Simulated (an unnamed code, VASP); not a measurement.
**Ti2O: VASP beside the unnamed code**

The input INCAR:

```
PREC = Accurate ; ENCUT = 520
EDIFF = 1E-7 ; ISMEAR = -1
SIGMA = 0.05 ; LREAL = F
LASPH = T ; NELM = 80
ALGO = Normal ; ISIF = 2
LWAVE = F ; LCHARG = F
GGA = PE ; NBANDS = 22
```

The input KPOINTS:

```
Automatic mesh
0
Gamma
  10 10 6
```

The input POSCAR:

```
Ti2O
1.0
    2.9578175635      0.0000000000      0.0000000000
   -1.4789087818      2.5615451498      0.0000000000
    0.0000000000      0.0000000000      4.7750202702
Ti O
2 1
Direct
    0.3333333333      0.6666666667      0.7212600000
    0.6666666667      0.3333333333      0.2787400000
    0.0000000000      0.0000000000      0.0000000000
```

Contents of input.yaml:

```yaml
crystal:
  lattice:
    - [2.9578175635, 0.0, 0.0]
    - [-1.4789087818, 2.5615451498, 0.0]
    - [0.0, 0.0, 4.7750202702]
  atoms:
    - { symbol: Ti, position: [0.3333333333, 0.6666666667, 0.72126] }
    - { symbol: Ti, position: [0.6666666667, 0.3333333333, 0.27874] }
    - { symbol: O, position: [0.0, 0.0, 0.0] }
hamiltonian:
  xc: pbe
  pseudopotentials: { kind: paw }
kpoints:
  mp_grid: { grid: [10, 10, 6] }
scf:
  occupations: { method: fermi_dirac, width: 0.05 }
output:
  forces: true
  stress: true
  eigenvalues: true
  write_density: true
  write_potential: true
  elf: true
  volumetric_format: npy
```

Change from the starting cell: volume scaled by 1.04.

Alike in both runs: task single point; functional PBE; k mesh 10 × 10 × 6; occupations fermi-dirac, width 0.05 eV; no spin polarisation.

|  | VASP | unnamed code |
| --- | --- | --- |
| version | VASP 6.6.1 | unnamed code |
| potentials or method | VASP PAW PBE potentials, release 64 (Ti_sv, O) | unnamed-code PAW |
| plane-wave cutoff (eV) | 520 | 420 |
| valence electrons in the cell | 30 | 30 |

The unnamed code gave:

- gap on the k mesh at the Fermi level (eV): none
- pressure (GPa): 3.5
- largest component of the traceless stress (GPa): 3.46
- rms of the force components (eV/Å): 0.506

Estimate VASP's values.

gap on the k mesh at the Fermi level (eV): none; pressure (GPa): 3.7; largest component of the traceless stress (GPa): 3.47; rms of the force components (eV/Å): 0.488.

Atom by atom the forces differ by 0.018 eV/Å (rms over components). A gap of «none» marks a metal or a gap that the smearing closes.

Caveats: semilocal functionals often make such compounds metallic where correlation or magnetic order opens a gap, which also shifts bond lengths; forces of over 1 eV/Å show positions far from the minimum, so gaps and moduli don't describe the material at rest; the pressure holds a Pulay correction of +0.4 GPa for the finite cutoff (unnamed code).

Cost of the runs:

- unnamed code: 2.5 s of wall time on 1 thread of an Intel Xeon at 2.3 GHz, started by `dft run input.yaml --threads 1 --pin off --max-ram 3584MiB --backend cpu --events-out ev --progress --plain --runs-dir out`.

Each time is that of a single run on a shared host, so it is rough. A run may also have computed things that aren't shown. The unnamed code was a development build. These times show the scale of the cost.
